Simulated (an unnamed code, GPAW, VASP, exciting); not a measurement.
MgSe: programs and potentials compared

```xyz
2
Lattice="0.0000 2.7255 2.7255 2.7255 0.0000 2.7255 2.7255 2.7255 0.0000" Properties=species:S:1:pos:R:3 pbc="T T T"
Se    2.7255    2.7255    2.7255
Mg    0.0000    0.0000    0.0000
```

Alike in all runs: task single point; functional PBE; k mesh 8 × 8 × 8; occupations gaussian, width 0.1 eV; no spin polarisation; no spin-orbit coupling. Pressure is positive in compression and, in plane waves, holds the error of the finite cutoff.

| program and potentials | plane-wave cutoff (eV) | notes | band gap (eV) | pressure (GPa) |
| --- | --- | --- | --- | --- |
| exciting, all-electron LAPW+lo, shipped species files, valence relativity iora* | - | - | 1.82 | - |
| GPAW, GPAW PAW data sets (gpaw-data 1.2.1) | 800 | 8 valence electrons an atom on average | 1.82 | 1.99 |
| VASP, PBE PAW files Mg, Se, 520 eV | 520 | 4 valence electrons an atom on average | 1.80 | 1.91 |
| unnamed code, all-electron LAPW, scalar-relativistic | - | - | 1.82 | 2.03 |

The band gap spans 1.80 (VASP, PBE PAW files Mg, Se, 520 eV) to 1.82 eV (GPAW, GPAW PAW data sets (gpaw-data 1.2.1)), with all-electron results at 1.82. The pressure spans 1.91 (VASP, PBE PAW files Mg, Se, 520 eV) to 2.03 GPa (unnamed code, all-electron LAPW, scalar-relativistic), with all-electron results at 2.03. Spin-orbit coupling, left out here, moves the band edges of heavy atoms. The gap is indirect and read on the mesh alone.

The functional is the same throughout but for its coding, so the spread measures potentials, basis and numerics; runs on potential files found faulty are left out.

Cost of the runs:

- unnamed code: 3.7 s of wall time on 1 thread of an Arm Neoverse V2, started by `dft run input.yaml --threads 1 --pin off --max-ram 3072MiB --backend cpu --events-out ev --progress --plain --runs-dir out`.

Each run was timed once on a host shared with other jobs, which can slow it. A run may also have computed things that aren't shown. The unnamed code was a development build.
